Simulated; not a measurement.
## Two states of GdCo₂B₂

```
Gd B Co
1.0
    -1.81256    1.81256    4.83959
     1.81256   -1.81256    4.83959
     1.81256    1.81256   -4.83959
Gd B Co
1 2 2
Cartesian
  0.0000 0.0000 0.0000
  0.0000 0.0000 3.6297
  0.0000 0.0000 6.0495
  0.0000 1.8126 2.4198
  1.8126 0.0000 2.4198
```

Level: PBE, with U_eff = 4.41 eV on Co d, U_eff = 5.27 eV on Gd f (all-electron-ortho-atomic projectors); 420 eV; 7×7×7 Γ-centred mesh; methfessel-paxton occupations (width 0.0389 eV); the program, fixed geometry.

State A: Gd1 up, Co4 up, Co5 up (collinear spin). State B: Gd1 up, Co4 down, Co5 up (collinear spin).

Q: Compare the two self-consistent states.

A: State B is lower by 15.8 meV an atom at zero smearing.

```tsv
state	free energy (meV/atom)	largest moment in a small sphere (μB)	net moment (μB/cell)	gap on mesh (eV)	pressure (GPa)	largest force (eV/Å)
A	15.8	7.04	10.29	metal	1.5	0.38
B	0.0	7.07	7.41	metal	1.4	0.09
```

Origin: a database entry at a rescaled volume. Caveats: the k mesh is coarse if the cell is a metal; the state breaks the symmetry of the cell.

Of two timed runs behind this (inputs of 5 atoms), the shorter took 7 min of wall time and the longer 8.7 min, on one thread (processor not recorded). Launch command: `dft run input.yaml --threads 1 --pin off --max-ram 2560MiB --backend cpu --events-out ev --progress --plain --runs-dir out`. The program was a development build.
